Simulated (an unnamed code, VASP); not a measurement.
**AlPt: VASP beside the unnamed code**

```xyz
2
Lattice="3.0915 0.0000 0.0000 0.0000 3.0915 0.0000 0.0000 0.0000 3.0915" Properties=species:S:1:pos:R:3 pbc="T T T"
Pt    1.5326    1.5389    1.4825
Al    0.0166    0.0171    0.0486
```

Change from the starting cell: atoms moved at random, drawn with an rms of 0.05 Å.

Alike in both runs: task band structure; functional r2SCAN; dispersion rVV10; k mesh 9 × 9 × 9; occupations gaussian, width 0.01 eV; no spin polarisation.

```csv
,VASP,unnamed code
version,VASP 6.6.1,unnamed code
potentials or method,"VASP PAW PBE potentials, release 64 (Pt, Al)",unnamed-code PAW
plane-wave cutoff (eV),520,500
valence electrons in the cell,13,21
```

|  | VASP | unnamed code | unnamed code less VASP |
| --- | --- | --- | --- |
| gap on the k mesh at the Fermi level (eV) | none | none | - |
| pressure (GPa) | -5.2 | -5.5 | -0.30 |
| largest component of the traceless stress (GPa) | 0.87 | 0.87 | +0.004 |
| rms of the force components (eV/Å) | 0.260 | 0.256 | -0.0039 |

Atom by atom the forces differ by 0.004 eV/Å (rms over components). A gap of «none» marks a metal or a gap that the smearing closes. The two sets of potentials don't hold the same shells in valence.

Caveats: spin-orbit coupling is left out, which moves the levels of the heavy elements; pairwise dispersion overbinds metals, which lowers pressure and volume; the PAW data sets were made with another functional, which shifts forces and pressure a little (VASP); the PAW data sets come from PBE, with cores solved anew for the run's functional, which leaves a small shift of forces and pressure (unnamed code).

How long it took:

|  | VASP | unnamed code |
| --- | --- | --- |
| wall time | not given | 13 s |
| run on | 1 core | 2 threads |
| processor | Intel Xeon 6975P-C (Granite Rapids) | Intel Xeon 6975P-C (Granite Rapids) |
| launch command | `mpirun -np 1 vasp_std > vasp.out` | `dft run input.yaml --threads 2 --pin off --max-ram 5632MiB --backend cpu --events-out ev --progress --plain --runs-dir out` |

Each run was timed once on a host shared with other jobs, which can slow it. A time includes anything else that the run computed. The unnamed code was a development build. These times show the scale of the cost.
